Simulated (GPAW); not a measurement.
Set up this calculation in GPAW 26.7.0, as an ASE script.

```yaml
Task: relaxation of cell and atoms
Functional: PBEsol
Dispersion: D3
Potentials_or_basis: PAW data sets generated in the run's folder for this functional
Cutoff: 600 eV
Basis: pw
k_mesh: 6 × 6 × 3
Occupations: fermi-dirac, width 0.05 eV
Spin: no spin polarisation
Maxiter: 150
Optimizer: BFGS
Fmax: 0.02 eV/Å
Max_steps: 60
Convergence: density=1e-05 forces=0.0001
```

PtS:

```
CELL_PARAMETERS angstrom
3.49446 0.00000 0.00000
0.00000 3.49446 0.00000
0.00000 0.00000 6.11629
ATOMIC_POSITIONS crystal
Pt 0.00000 0.50000 0.00000
Pt 0.50000 0.00000 0.50000
S 0.00000 0.00000 0.25000
S 0.00000 0.00000 0.75000
```

The cell comes from a database or a generator and needn't be the stable form of this composition.

The input as run:

run.py

```python
from ase import Atoms
from ase.calculators.mixing import SumCalculator
from ase.filters import FrechetCellFilter
from ase.io import write
from ase.optimize import BFGS
from dftd3.ase import DFTD3
from gpaw import GPAW, PW, setup_paths

setup_paths.insert(0, '.')

atoms = Atoms(['Pt', 'Pt', 'S', 'S'],
              cell=[[3.49446173, 0.0, 0.0],
                    [0.0, 3.49446173, 0.0],
                    [0.0, 0.0, 6.11629389]],
              scaled_positions=[[0.0, 0.5, 0.0],
                                [0.5, 0.0, 0.5],
                                [0.0, 0.0, 0.25],
                                [0.0, 0.0, 0.75]],
              pbc=True)

calc = GPAW(mode=PW(600),
            xc='PBEsol',
            kpts={'size': (6, 6, 3), 'gamma': True},
            occupations={'name': 'fermi-dirac', 'width': 0.05},
            nbands=39,
            convergence={'density': 1e-05, 'forces': 0.0001},
            maxiter=150,
            txt='gpaw.txt')
atoms.calc = SumCalculator([calc, DFTD3(method='pbesol', damping='d3zero')])
opt = BFGS(FrechetCellFilter(atoms), trajectory='relax.traj', logfile='-')
done = opt.run(fmax=0.02, steps=60)
calc.write('gs.gpw')
write('result.traj', atoms)
print('Converged:', done)
print('Cell:', atoms.cell.cellpar().round(4))
print('Volume:', round(atoms.get_volume(), 4))
print(atoms.get_scaled_positions().round(5))
```

Potentials or basis: PAW data sets generated in the run's folder for this functional, pw.

Command:

```sh
$ gpaw-setup -f PBEsol Pt S
$ OMP_NUM_THREADS=1 python run.py
```

It gave:

```
Relaxed volume                         : 17.92 Å³/atom
Relaxed cell                           : a = 3.440 Å, b = 3.440 Å, c = 6.057 Å, α = 90.00°, β = 90.00°, γ = 90.00°
Space group after relaxing (to 0.05 Å) : P4_2/mmc (No. 131)
Energy gained by relaxing              : 14.4 meV/atom
Ionic steps                            : 8
Pressure after relaxing                : -0.1 GPa
Band gap on the k mesh                 : 0.51 eV, direct
Dispersion energy per atom             : -0.383 eV
```

Caveat: the real-space grid changes only in steps as the cell moves; spin-orbit coupling is left out, which moves the levels of the heavy elements; an odd mesh through Γ misses points on the zone boundary, where band edges often lie.

Run time: 5.7 min on 1 thread of Arm Neoverse V1, on a shared host, peak memory 0.45 GiB.
